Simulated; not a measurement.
Theory: DFT PBE, scalar-relativistic, plane waves, PAW. All cells share a 420 eV cutoff and Γ-centred k meshes spaced at most 0.3 Å⁻¹ (0.19 for metals, 2π included).

These are static lattice energies at zero pressure. The comparison covers the computed candidates alone. The k mesh leaves about 4 meV/atom of noise in metals. No run is spin-polarised.

**Question.** Order these relaxed structures of MoP4 by energy, lowest first, with the energy over the lowest of them.
A. Space group I4_1/amd (No. 141), tetragonal, a = 7.492 Å, c = 5.640 Å. Mo has 8 P at 2.50–2.51 Å; P is coordinated by 2 P at 2.36 Å, 2 Mo at 2.50–2.51 Å, 1 P at 2.70 Å and 6 P at 3.00–3.09 Å.
B. Space group C2/c (No. 15), monoclinic, a = 5.342 Å, b = 11.213 Å, c = 5.860 Å, β = 110.7°. Mo has 6 P at 2.40–2.48 Å; P on Wyckoff site f (4 atoms of the primitive cell) has 2 P at 2.21–2.25 Å and 2 Mo at 2.40–2.48 Å; around P on Wyckoff site f (4 atoms of the primitive cell) lie 3 P at 2.23–2.25 Å and 1 Mo at 2.46 Å.
C. Space group I4/mmm (No. 139), tetragonal, a = 4.575 Å, c = 7.021 Å. Around Mo lie 2 P at 2.40 Å; P on Wyckoff site d (2 atoms of the primitive cell) has 4 P at 2.38 Å; P on Wyckoff site e (2 atoms of the primitive cell) is coordinated by 1 P at 2.22 Å, 4 P at 2.38 Å and 1 Mo at 2.40 Å.

**Answer.** B (0 meV/atom), A (385 meV/atom), C (880 meV/atom).

Timing: 6 of the runs behind this (PBE cell relaxation) needed 2.9 s to 2.5 min of wall time each (median 2 min), on 1 to 4 threads of Arm Neoverse V2 or Intel Xeon 6975P-C (Granite Rapids), where recorded. Some hosts were shared, so the times are rough. The program was a development build.
